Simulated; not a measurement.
SnCl₄: ¹¹⁹Sn Mössbauer parameters

Cell: a Materials Project structure (computed, not necessarily an observed phase) whose atoms were relaxed with PBE, the cell held.

Space group P2_1/c (No. 14); a = 9.9677, b = 6.7874, c = 10.0888 Å, β = 102.99°.

```csv
site,Wyckoff,site symmetry,x,y,z
Sn,4e,1,0.2521,0.9223,0.1313
Cl5,4e,1,0.3083,0.0838,0.9491
Cl9,4e,1,0.4396,0.5744,0.8149
Cl13,4e,1,0.1881,0.8992,0.5716
Cl17,4e,1,0.0704,0.4157,0.6927
```

One atom of each set is listed.

All values are calculated (DFT, PBE, plane waves and PAW, scalar-relativistic, 420 eV cutoff, Γ-centred 3×4×3 k-points, Fermi–Dirac smearing 0.02 eV), not measured.

Isomer shifts (against SnO₂) follow from the electron density at the nucleus, δ = α(ρ − ρ₀), with α = 0.099 mm s⁻¹ a₀³ and ρ₀ = 183191.44 a₀⁻³ from a line fitted to 8 measured compounds at this level of theory (rms miss 0.12 mm/s). ΔE_Q = ½eQV_zz(1 + η²/3)^½ with Q = -0.132 b for the 23.9 keV state.

(1) Where do the absorption lines lie?

## Answers

(1) Sn (4 atoms a cell): δ = 0.91, |ΔE_Q| = 0.05 mm/s, a doublet too narrow to resolve, seen as one line at 0.91 mm/s.

Without spin–orbit coupling (the program notes it for Sn) the gradients can shift by some per cent, and by up to a factor of two, as the program warns.

Timing: the run behind this (20 atoms in its input) needed 5.6 min of wall time on one thread of Arm Neoverse V1. The command was `dft run input.yaml --threads 1 --pin off --max-ram 3072MiB --backend cpu --events-out ev --progress --plain --runs-dir out`. The host was shared, so the time is rough. The program was a development build.
